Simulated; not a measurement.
TlInTe2 (started from an entry of an open crystallographic database) at its r2SCAN+rVV10 geometry, run at 3 levels of theory. Calculated for a static, non-magnetic cell.

The PBE+SOC input:
```yaml
crystal:
  lattice:
    - [-4.261402175, 4.261402175, 3.6111041408]
    - [4.261402175, -4.261402175, 3.6111041408]
    - [4.261402175, 4.261402175, -3.6111041408]
  atoms:
    - { symbol: Tl, position: [0.25, 0.25, 0.0] }
    - { symbol: Tl, position: [0.75, 0.75, 0.0] }
    - { symbol: In, position: [0.75, 0.25, 0.5] }
    - { symbol: In, position: [0.25, 0.75, 0.5] }
    - { symbol: Te, position: [0.6803123484, 0.1803123484, 0.8606246968] }
    - { symbol: Te, position: [0.1803123484, 0.3196876516, 0.5] }
    - { symbol: Te, position: [0.3196876516, 0.8196876516, 0.1393753032] }
    - { symbol: Te, position: [0.8196876516, 0.6803123484, 0.5] }
kpoints:
  mp_grid: { grid: [6, 6, 6] }
  band_path:
    path:
      - [0.0, 0.0, 0.0]
      - [0.0, 0.0, 0.5]
      - [-0.5, 0.5, 0.5]
      - [0.4295208884, 0.4295208884, -0.4295208884]
      - [-0.4295208884, 0.5704791116, 0.4295208884]
      - [0.25, 0.25, 0.25]
      - [0.0, 0.5, 0.0]
      - [0.130208, 0.130208, 0.369792]
      - [-0.4436167107, 0.5563832893, 0.4436167107]
    npoints: 1
hamiltonian:
  xc: pbe
scf:
  occupations: { method: fermi_dirac, width: 0.02 }
  n_extra_bands: 12
magnetization:
  noncollinear: true
  spin_orbit: true
output:
  forces: true
  stress: true
  eigenvalues: true
```

Main results, then, where recorded, the levels near the gap in eV from the Fermi energy (columns number the bands from 0), one row a point of the path (Γ, X, M, Z, Z₀, P, N, X–P (0.52), Z₀–M (0.20)):
```
Crystal: 8 atoms, lattice volume = 262.304 Å³
Symmetry: 16 space group operations + 16 with time reversal
Magnetic group: BNS 140.542 (UNI 1202)
```
```
Basis set: ecut = 420 eV, 5121 PW (Γ)
k-points: 30 of 216
SCF converged after 8 iterations
Free energy (F): -62092.816153 eV
Fermi energy:    8.416548 eV
--- Forces (eV/Å), atoms counted from 1 ---
  atom   1  Tl      0.00000      0.00000      0.00000
  atom   2  Tl      0.00000      0.00000      0.00000
  atom   3  In      0.00000      0.00000      0.00000
  atom   4  In      0.00000      0.00000      0.00000
  atom   5  Te      0.17801      0.17801      0.00000
  atom   6  Te    -0.17801      0.17801      0.00000
  atom   7  Te    -0.17801    -0.17801      0.00000
  atom   8  Te      0.17801    -0.17801      0.00000
--- Stress (GPa, compression-positive) ---
        1.652467       0.000000       0.000000
        0.000000       1.652467       0.000000
        0.000000       0.000000       1.797926
  P = ⅓ Tr σ = 1.7010 GPa (17.010 kbar)
```

With PBE+SOC the valence top lies at M and the conduction bottom at X–P (0.52 of the way from X), 0.34 eV higher; the smallest vertical gap, at Z₀–M (0.20 of the way from Z₀), is 0.43 eV.

Task: In the first input these blocks are replaced (the band path and keys that only write files left aside):
```yaml
kpoints:
  mp_grid: { grid: [4, 4, 4] }
hamiltonian:
  xc: hse06
scf:
  occupations: { method: fixed }
  n_extra_bands: 6
```
(magnetization left out)
What comes out?

Result:
```
Basis set: ecut = 420 eV, 5121 PW (Γ)
k-points: 13 of 64
Exchange kernel: α = 0.2500, screened, ω = 0.2079 Å⁻¹, Wigner–Seitz truncation, v(0) = 1046.9163 eV·Å³, q-mesh 4×4×4
hybrid outer 1: dexx = +3.040e-2 eV, tail = 2.20e-4 eV
hybrid outer 2: dexx = +1.661e-6 eV, tail = 2.78e-8 eV, Δε = 1.95e-3 eV, ΔF = 2.20e-3 eV/Å
hybrid SCF converged: 2 outer / 11 inner (+4 warm-up)
Free energy (F): -62039.724293 eV
Fermi energy:    7.873718 eV
--- Forces (eV/Å), atoms counted from 1 ---
  atom   1  Tl      0.00000      0.00000      0.00000
  atom   2  Tl      0.00000      0.00000      0.00000
  atom   3  In      0.00000      0.00000      0.00000
  atom   4  In      0.00000      0.00000      0.00000
  atom   5  Te    -0.06599    -0.06599      0.00000
  atom   6  Te      0.06599    -0.06599      0.00000
  atom   7  Te      0.06599      0.06599      0.00000
  atom   8  Te    -0.06599      0.06599      0.00000
--- Stress (GPa, compression-positive) ---
        0.619951       0.000000       0.000000
        0.000000       0.619951       0.000000
        0.000000       0.000000       0.551926
  P = ⅓ Tr σ = 0.5973 GPa (5.973 kbar)
```
```tsv
band_53	band_54	band_55	band_56	band_57	band_58	band_59	band_60
-3.145	-1.246	-1.246	-0.863	-0.791	2.393	3.233	3.730
-1.723	-1.721	-1.257	-1.175	-0.830	1.702	2.056	2.539
-1.941	-1.430	-1.430	-0.739	0.000	1.095	1.984	3.011
-1.548	-1.389	-1.389	-0.745	-0.042	1.053	2.346	2.346
-1.548	-1.389	-1.389	-0.745	-0.042	1.053	2.346	2.346
-2.289	-1.672	-1.672	-1.017	-1.017	1.836	1.836	3.762
-1.918	-1.438	-1.438	-1.121	-1.121	1.868	1.868	3.161
-1.653	-1.638	-1.470	-0.969	-0.714	0.935	2.598	2.691
-1.633	-1.407	-1.407	-0.743	-0.027	1.054	2.234	2.466
```
HSE06 gives an indirect gap of 0.93 eV, from M to X–P (0.52 of the way from X); the least direct gap is 1.08 eV at Z₀–M (0.20 of the way from Z₀). With the atoms held, the mean pressure is +0.6 GPa (compression positive). The stress of a hybrid is loosely converged here.

PBE0. Against the first input these blocks differ (the band path and keys that only write files left aside):
```yaml
kpoints:
  mp_grid: { grid: [4, 4, 4] }
hamiltonian:
  xc: pbe0
scf:
  occupations: { method: fixed }
  n_extra_bands: 6
```
(magnetization left out)

```
Basis set: ecut = 420 eV, 5121 PW (Γ)
k-points: 13 of 64
Exchange kernel: α = 0.2500, full range, Wigner–Seitz truncation, v(0) = 22719.0313 eV·Å³, q-mesh 4×4×4
hybrid outer 1: dexx = +4.960e-2 eV, tail = 2.66e-4 eV
hybrid outer 2: dexx = +6.640e-6 eV, tail = 5.75e-8 eV, Δε = 2.49e-3 eV, ΔF = 6.64e-4 eV/Å
hybrid SCF converged: 2 outer / 13 inner (+4 warm-up)
Free energy (F): -62028.969712 eV
Fermi energy:    7.565681 eV
--- Forces (eV/Å), atoms counted from 1 ---
  atom   1  Tl      0.00000      0.00000      0.00000
  atom   2  Tl      0.00000      0.00000      0.00000
  atom   3  In      0.00000      0.00000      0.00000
  atom   4  In      0.00000      0.00000      0.00000
  atom   5  Te    -0.08616    -0.08616      0.00000
  atom   6  Te      0.08616    -0.08616      0.00000
  atom   7  Te      0.08616      0.08616      0.00000
  atom   8  Te    -0.08616      0.08616      0.00000
--- Stress (GPa, compression-positive) ---
        0.549487       0.000000       0.000000
        0.000000       0.549487       0.000000
        0.000000       0.000000       0.492480
  P = ⅓ Tr σ = 0.5305 GPa (5.305 kbar)
```
```tsv
band_53	band_54	band_55	band_56	band_57	band_58	band_59	band_60
-3.247	-1.285	-1.285	-0.899	-0.803	3.022	3.927	4.398
-1.760	-1.748	-1.292	-1.198	-0.856	2.323	2.669	3.146
-1.977	-1.461	-1.461	-0.763	0.000	1.683	2.622	3.644
-1.571	-1.415	-1.415	-0.766	-0.038	1.632	2.947	2.947
-1.571	-1.415	-1.415	-0.766	-0.038	1.632	2.947	2.947
-2.366	-1.711	-1.711	-1.041	-1.041	2.460	2.460	4.405
-1.966	-1.473	-1.473	-1.153	-1.153	2.494	2.494	3.785
-1.707	-1.658	-1.493	-0.979	-0.719	1.506	3.226	3.312
-1.659	-1.435	-1.435	-0.765	-0.024	1.635	2.879	3.072
```

The PBE0 gap is indirect, 1.51 eV (M to X–P (0.52 of the way from X)), below the direct gap of 1.66 eV at Z₀–M (0.20 of the way from Z₀). With the atoms held, the mean pressure is +0.5 GPa (compression positive). The stress of a hybrid is loosely converged here.

Small level splittings and stresses of the hybrids carry the error of their coarser meshes.

Totals of different functionals, or with and without spin-orbit coupling, can't be compared.

Only the levels marked +SOC include spin-orbit coupling.

Cost: 6 timed runs behind this (inputs of 8 atoms) needed 9.2 s to 2.2 min of wall time each (median 48 s), on 2 threads of AMD EPYC 7R13 (Zen 3), plus one NVIDIA H100 GPU for 3 of the runs. For example: PBE band structure, 21 s on 2 threads; r2SCAN+rVV10 relaxation, 73 s on 2 threads; HSE06 single point, 2.1 min on one NVIDIA H100 GPU, with 2 threads; PBE0 single point, 2.2 min on one NVIDIA H100 GPU, with 2 threads. This isn't a like-for-like benchmark. The hosts were shared with other jobs. The program was a development build.
